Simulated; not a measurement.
What a change of settings does to a run on TiSe

Structure from Materials Project entry mp-568789 (possibly hypothetical), not relaxed further.

First run: DFT, LDA, all-electron PAW with datasets made for the crystal, scalar-relativistic.

Command: `dft run input.yaml --threads 1 --pin off --max-ram 4096MiB --backend cpu --events-out ev --progress --plain --runs-dir out` The run took about 54 s on 1 thread of a shared machine.

```yaml
crystal:
  lattice:
    - [3.4291379279, 0.0, 0.0]
    - [-1.714568964, 2.9697205587, 0.0]
    - [0.0, 0.0, 6.76514164]
  atoms:
    - { symbol: Ti, position: [0.0, 0.0, 0.0] }
    - { symbol: Ti, position: [0.0, 0.0, 0.5] }
    - { symbol: Se, position: [0.3333333333, 0.6666666667, 0.25] }
    - { symbol: Se, position: [0.6666666667, 0.3333333333, 0.75] }
kpoints:
  mp_grid: { grid: [14, 14, 6] }
  band_path:
    path:
      - [0.0, 0.0, 0.0]
      - [0.5, 0.0, 0.0]
      - [0.3333333333, 0.3333333333, 0.0]
      - [0.0, 0.0, 0.0]
      - [0.0, 0.0, 0.5]
      - [0.5, 0.0, 0.5]
      - [0.3333333333, 0.3333333333, 0.5]
      - [0.0, 0.0, 0.5]
      - [0.5, 0.0, 0.5]
    npoints: 8
scf:
  occupations: { method: fermi_dirac, width: 0.05 }
hamiltonian:
  xc: lda
  pseudopotentials: { kind: all_electron, datasets: crystal }
output:
  forces: true
  stress: true
  eigenvalues: true
  efg: { contact_densities: true }
```

Result: converged; pressure -7.94 GPa; no gap on the k mesh; 9 SCF iterations.

A second run of a changed input logged this at its end:

```
Error: invalid value for `scf.convergence.dr2_threshold`: must be finite and > 0; got -0.000001 eV
```

Task: What was wrong with the input?

Result: A threshold that can't be met, by this change (others could give a like log):
```diff
@@ -25,4 +25,6 @@
 scf:
   occupations: { method: fermi_dirac, width: 0.05 }
+  convergence: { dr2_threshold: -1.0e-06 }
+  max_iter: 100
 hamiltonian:
   xc: lda
```
